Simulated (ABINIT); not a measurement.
# SnS: band structure with LDA

Crystal: SnS.

```xyz
2
Lattice="0.0000 3.2651 3.2651 3.2651 0.0000 3.2651 3.2651 3.2651 0.0000" Properties=species:S:1:pos:R:3 pbc="T T T"
Sn    0.0000    0.0000    0.0000
S     1.6326    1.6326    1.6326
```

Measurements of this composition are mostly on another form, of space group No. 62.

| Quantity | Value |
| --- | --- |
| Program | ABINIT 10.8.3 (patched build) |
| Task | band structure |
| Functional | LDA |
| Potentials or basis | JTH PAW LDA v2.0 |
| Cutoff | 599 eV |
| k mesh | 7 × 7 × 7 |
| Occupations | fermi-dirac, width 0.05 eV |
| Spin | no spin polarisation |
| Fine-grid cutoff | 1197.3 eV |

| Quantity | Value |
| --- | --- |
| Pressure | -2.9 GPa |
| Band gap on the k mesh | 0.29 eV, indirect (least direct gap 0.70 eV) |
| Band gap along the path | 0.05 eV, indirect (least direct gap 0.64 eV) |
| Valence electrons inside the program's atomic spheres | Sn 11.77; S 3.50 |

Levels at the corners of the path, in eV from the valence-band top:
```csv
point,band 7,band 8,band 9,band 10,band 11,band 12,band 13,band 14
Γ,-5.11,-2.33,-2.33,-2.33,1.74,1.74,1.74,5.15
X,-7.40,-3.50,-3.50,-0.59,0.05,4.40,4.40,5.38
W,-7.36,-3.80,-3.73,0.00,1.88,2.04,4.19,5.21
K,-7.34,-3.96,-3.30,-0.47,1.22,3.47,3.76,5.22
Γ,-5.11,-2.33,-2.33,-2.33,1.74,1.74,1.74,5.15
L,-7.13,-2.81,-2.81,-2.10,2.44,2.44,3.09,6.64
U,-7.34,-3.96,-3.30,-0.47,1.22,3.47,3.76,5.22
W,-7.36,-3.80,-3.73,0.00,1.88,2.04,4.19,5.21
L,-7.13,-2.81,-2.81,-2.10,2.44,2.44,3.09,6.64
K,-7.34,-3.96,-3.30,-0.47,1.22,3.47,3.76,5.22
```

It took 100 s on 1 thread of Intel(R) Xeon(R) Platinum 8488C (Sapphire Rapids), with other jobs on the host, peak memory 0.16 GiB.

Caveat: spin-orbit coupling is left out, which moves the levels of the heavy elements; the mesh misses the band edges, which the band path finds closer together.
